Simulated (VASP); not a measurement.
# Spontaneous polarisation by Berry phases: wide smearing, so the filled bands are not separate

Berry phases are defined for full bands that a gap parts from the empty ones.

Each of these inputs has this fault, where another one for the same material works.

| Material | Functional | What happens |
|---|---|---|
| BaTiO₃, R3m (no. 160) | LDA | the calculation of the macroscopic polarization by means of the Berry-phase expressions (LCALCPOL=.TRUE.) requires your system to be insulating. This does not seem to be the case. VASP will skip this part of your job |
| AlN, P6_3mc (no. 186) | PBE | the calculation of the macroscopic polarization by means of the Berry-phase expressions (LCALCPOL=.TRUE.) requires your system to be insulating. This does not seem to be the case. VASP will skip this part of your job |
| MgO, Cm (no. 8) | PBEsol | the calculation of the macroscopic polarization by means of the Berry-phase expressions (LCALCPOL=.TRUE.) requires your system to be insulating. This does not seem to be the case. VASP will skip this part of your job |

The input for BaTiO₃ that works:

INCAR:
```
SYSTEM = BaTiO3
PREC = Accurate
ENCUT = 520
EDIFF = 1E-6
ISMEAR = 0
SIGMA = 0.02
LREAL = .FALSE.
LASPH = .TRUE.
ALGO = Normal
NELM = 120
LWAVE = .FALSE.
LCHARG = .FALSE.
GGA = CA
LCALCPOL = .TRUE.
DIPOL = 0.127 0.213 0.319
KPAR = 1
```

KPOINTS:
```
Automatic mesh
0
Gamma
  6 6 6
  0 0 0
```

POSCAR.step1:
```
BaO3Ti
 1.0000000000000000
     2.7990084283785386    1.6160082695323601    2.2893858163284189
    -2.7990084283785386    1.6160082695323601    2.2893858163284189
    -0.0000000000000000   -3.2320165391624665    2.2893858163275400
 Ba  Ti  O
   1   1   3
Direct
  1.0038399999999994  1.0038399999999994  1.0038399999999998
  0.5038399999999996  0.5038399999999995  0.5038399999999996
  0.5038399999999996  0.0038399999999996  0.5038399999999996
  0.0038399999999997  0.5038399999999997  0.5038399999999996
  0.5038399999999996  0.5038399999999996  0.0038399999999997
```

POSCAR.step2:
```
BaO3Ti
 1.0000000000000000
     2.7990084283785386    1.6160082695323601    2.2893858163284189
    -2.7990084283785386    1.6160082695323601    2.2893858163284189
    -0.0000000000000000   -3.2320165391624665    2.2893858163275400
 Ba  Ti  O
   1   1   3
Direct
  1.0027702058618182  1.0027702058618180  1.0027702058618184
  0.5004883848846071  0.5004883848846071  0.5004883848846072
  0.5049230988395860  0.0060952115744009  0.5049230988395861
  0.0060952115744009  0.5049230988395861  0.5049230988395861
  0.5049230988395860  0.5049230988395860  0.0060952115744009
```

POSCAR.step3:
```
BaO3Ti
 1.0000000000000000
     2.7990084283785386    1.6160082695323601    2.2893858163284189
    -2.7990084283785386    1.6160082695323601    2.2893858163284189
    -0.0000000000000000   -3.2320165391624665    2.2893858163275400
 Ba  Ti  O
   1   1   3
Direct
  1.0017004117236366  1.0017004117236366  1.0017004117236368
  0.4971367697692147  0.4971367697692147  0.4971367697692148
  0.5060061976791723  0.0083504231488020  0.5060061976791724
  0.0083504231488020  0.5060061976791723  0.5060061976791724
  0.5060061976791723  0.5060061976791723  0.0083504231488022
```

POSCAR.step4:
```
BaO3Ti
 1.0000000000000000
     2.7990084283785386    1.6160082695323601    2.2893858163284189
    -2.7990084283785386    1.6160082695323601    2.2893858163284189
    -0.0000000000000000   -3.2320165391624665    2.2893858163275400
 Ba  Ti  O
   1   1   3
Direct
  1.0006306175854549  1.0006306175854549  1.0006306175854551
  0.4937851546538223  0.4937851546538222  0.4937851546538223
  0.5070892965187588  0.0106056347232033  0.5070892965187587
  0.0106056347232033  0.5070892965187588  0.5070892965187588
  0.5070892965187588  0.5070892965187588  0.0106056347232034
```

POSCAR.step5:
```
BaO3Ti
 1.0000000000000000
     2.7990084283785386    1.6160082695323601    2.2893858163284189
    -2.7990084283785386    1.6160082695323601    2.2893858163284189
    -0.0000000000000000   -3.2320165391624665    2.2893858163275400
 Ba  Ti  O
   1   1   3
Direct
  0.9995608234472733  0.9995608234472732  0.9995608234472738
  0.4904335395384298  0.4904335395384298  0.4904335395384298
  0.5081723953583451  0.0128608462976045  0.5081723953583451
  0.0128608462976045  0.5081723953583451  0.5081723953583451
  0.5081723953583451  0.5081723953583451  0.0128608462976046
```

Commands (each step's output is kept before the next begins):
```
cat potpaw_LDA.64/Ba_sv/POTCAR potpaw_LDA.64/Ti_sv/POTCAR potpaw_LDA.64/O/POTCAR > POTCAR
cp POSCAR.step1 POSCAR
mpirun -np 4 vasp_std > vasp.out
rm WAVECAR CHG
cp POSCAR.step2 POSCAR
mpirun -np 4 vasp_std > vasp.out
rm WAVECAR CHG
cp POSCAR.step3 POSCAR
mpirun -np 4 vasp_std > vasp.out
rm WAVECAR CHG
cp POSCAR.step4 POSCAR
mpirun -np 4 vasp_std > vasp.out
rm WAVECAR CHG
cp POSCAR.step5 POSCAR
mpirun -np 4 vasp_std > vasp.out
```

Changes against the working input:
```
(all steps)
- ISMEAR = 0
- SIGMA = 0.02
+ ISMEAR = -1
+ SIGMA = 1.0
```

Run times: 9 timed runs behind this (inputs of 4 to 12 atoms; 3 unconverged or failed) lasted 23 s to 70 min of wall time each (median 3.7 min), on 4 MPI ranks of various AMD EPYC and Intel Xeon processors. For example: LDA relaxation (5 atoms), 16 min; PBE relaxation (4 atoms), 18 min; PBEsol relaxation (12 atoms), 70 min. The times give a sense of scale, and aren't a controlled comparison. The hosts were shared with other jobs.
